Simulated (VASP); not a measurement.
# HfS2: atomic charges with PBEsol

Crystal: HfS2.

```
Hf S
1.0
     3.63966    0.00000    0.00000
    -1.81983    3.15204    0.00000
     0.00000    0.00000    6.05556
Hf S
1 2
Direct
  0.00000 0.00000 0.00000
  0.33333 0.66667 0.23605
  0.66667 0.33333 0.76395
```

The cell is a database's computed one.

```yaml
Program: VASP 6.6.1
Task: atomic charges
Functional: PBEsol
Potentials_or_basis: VASP PAW PBE potentials, release 64 (Hf_pv, S)
Cutoff: 520 eV
k_mesh: 8 × 8 × 5
Occupations: gaussian, width 0.02 eV
Spin: no spin polarisation
Further_INCAR_settings: ALGO = Normal; EDIFF = 1e-06
```

```json
{
  "Pressure": "-1.9 GPa",
  "Largest force": "0.067 eV/Å",
  "Band gap on the k mesh": "1.13 eV, indirect (least direct gap 1.85 eV)",
  "Valence electrons inside the program's atomic spheres": "Hf 8.30; S 3.74"
}
```

Forces on the atoms (eV/Å):
```
Hf   0.000  0.000  0.000
S    0.000  0.000 -0.067
S    0.000  0.000  0.067
```

Stress tensor (GPa, compression positive):
```
-2.52  0.00  0.00
 0.00 -2.52  0.00
 0.00  0.00 -0.73
```

Levels at points of the mesh, in eV from the valence-band top:
| k point | band 8 | band 9 | band 10 | band 11 | band 12 | band 13 | band 14 | band 15 |
| --- | --- | --- | --- | --- | --- | --- | --- | --- |
| (0.00, 0.00, 0.00) | -2.75 | -0.07 | -0.03 | -0.03 | 1.96 | 1.96 | 2.63 | 5.36 |
| (0.50, 0.00, 0.00) | -2.44 | -2.41 | -1.77 | -1.24 | 1.26 | 4.01 | 4.01 | 6.29 |

It took 70 s on 1 thread of Intel(R) Xeon(R) Platinum 8175M CPU @ 2.50GHz (Skylake/Cascade Lake), on a shared host, peak memory 0.2 GiB.

The gap isn't set beside the measured one, since this odd mesh misses points on the zone boundary.

Caveat: the PAW data sets were made with another functional, which shifts forces and pressure a little; spin-orbit coupling is left out, which moves the levels of the heavy elements; an odd mesh through Γ misses points on the zone boundary, where band edges often lie; this functional lacks dispersion, which binds the layers, so the pressure and a relaxed spacing across them are unreliable.
